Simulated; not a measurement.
# LaF3: the band gap up the ladder of functionals

The task here is to estimate one member of a computed series from the others.

The runs shown are made with an electronic-structure code. PAW datasets, plane waves. No spin polarisation and no zero-point or thermal motion.

## The structure to begin with

The cell was relaxed beforehand with r2SCAN.

Space group P6_3/mmc (No. 194), hexagonal; a = 4.159 Å, c = 7.341 Å in the conventional setting, 13.74 Å³ an atom. La has 11 F at 2.40–2.71 Å; F has 4 La at 2.42–2.71 Å and 7 F at 2.50–2.71 Å; F has 3 La at 2.40 Å and 6 F at 2.71 Å.

The structure in full:

Space group P6_3/mmc (No. 194). a = 4.159 Å, b = 4.159 Å, c = 7.341 Å, α = 90.00°, β = 90.00°, γ = 120.00°
| atom | site | symmetry | x | y | z |
| --- | --- | --- | --- | --- | --- |
| La | 2c | -6m2 | 0.6667 | 0.3333 | 0.7500 |
| F | 4f | 3m. | 0.3333 | 0.6667 | 0.9200 |
| F | 2b | -6m2 | 0.0000 | 0.0000 | 0.2500 |

Set-up of the first run:

input.yaml reads:

```yaml
crystal:
  lattice:
    - [4.1586677172, 0.0, 0.0]
    - [-2.0793338586, 3.601511889, 0.0]
    - [0.0, 0.0, 7.3408861828]
  atoms:
    - { symbol: La, position: [0.6666666667, 0.3333333333, 0.75] }
    - { symbol: La, position: [0.3333333333, 0.6666666667, 0.25] }
    - { symbol: F, position: [0.3333333333, 0.6666666667, 0.9199574907] }
    - { symbol: F, position: [0.6666666667, 0.3333333333, 0.4199574907] }
    - { symbol: F, position: [0.0, 0.0, 0.25] }
    - { symbol: F, position: [0.0, 0.0, 0.75] }
    - { symbol: F, position: [0.3333333333, 0.6666666667, 0.5800425093] }
    - { symbol: F, position: [0.6666666667, 0.3333333333, 0.0800425093] }
kpoints:
  mp_grid: { grid: [12, 12, 4] }
  band_path:
    path:
      - [[0.0, 0.0, 0.0], [0.5, -6.162115618869e-17, -5.002570431894e-19], [0.3333333333333, 0.3333333333333, -3.33504695457e-19], [0.0, 0.0, 0.0], [-5.087755437627e-36, 3.799976669952e-36, 0.5], [0.5, -6.158094915835e-17, 0.5], [0.3333333333333, 0.3333333333333, 0.5], [-5.087755437627e-36, 3.799976669952e-36, 0.5]]
      - [[0.5, -6.158094915835e-17, 0.5], [0.5, -6.162115618869e-17, -5.002570431894e-19]]
      - [[0.3333333333333, 0.3333333333333, 0.5], [0.3333333333333, 0.3333333333333, -3.33504695457e-19]]
    npoints: 10
hamiltonian:
  xc: pbe
scf:
  occupations: { method: fermi_dirac, width: 0.02 }
  n_extra_bands: 6
output:
  forces: true
  stress: true
  eigenvalues: true
  write_density: true
  write_potential: true
  elf: true
  volumetric_format: npy
```

On the command line:

```bash
> dft run input.yaml --threads 2 --pin off --max-ram 20275MiB --backend cpu --events-out ev --progress --plain --runs-dir out
```

Steps of the session up to this table: PBE band path; Single point with r2SCAN; HSE06; Single point with PBE+SOC; PBE0; Single point with LDA; DDH-PBE0; r2SCANh at the same geometry.

One table of the session follows, with a row left open; its other results are not shown here.

```
   level  gap (eV)
     PBE      5.91
  r2SCAN      6.76
   HSE06      9.42
 PBE+SOC      5.82
    PBE0     10.23
     LDA         ?
DDH-PBE0     11.48
 r2SCANh      8.41
```

Q: Estimate the row for LDA from the others.

As computed: gap (eV): 5.88. In the column «gap (eV)» it lies between PBE+SOC (5.82) and PBE (5.91).

Meshes: PBE 12×12×4, r2SCAN 12×12×4, HSE06 6×6×2, PBE+SOC 12×12×4, PBE0 6×6×2, LDA 12×12×4, DDH-PBE0 6×6×2, r2SCANh 6×6×2

PBE reaches 63 % of the HSE06 value, and r2SCAN 72 %. PBE0 lies 0.81 eV above HSE06, which differs from it by screening the long-range exchange.

Limits of these values: Warnings in the runs' records: stress scf threshold loose, stress exchange threshold loose.

Timing: 8 timed runs behind this (inputs of 8 atoms) took 6 to 48 s of wall time each (median 24 s), on 2 threads of AMD EPYC 7R13 (Zen 3), plus one NVIDIA H100 GPU for 5 of the runs. For example: LDA single point, 6.1 s on 2 threads; PBE band structure, 8.5 s on 2 threads; r2SCAN single point, 13 s on 2 threads; HSE06 single point, 35 s on one NVIDIA H100 GPU, with 2 threads; PBE0 single point, 41 s on one NVIDIA H100 GPU, with 2 threads; r2SCANh single point, 41 s on one NVIDIA H100 GPU, with 2 threads. This isn't a like-for-like benchmark. The hosts were shared, and the program was a development build.
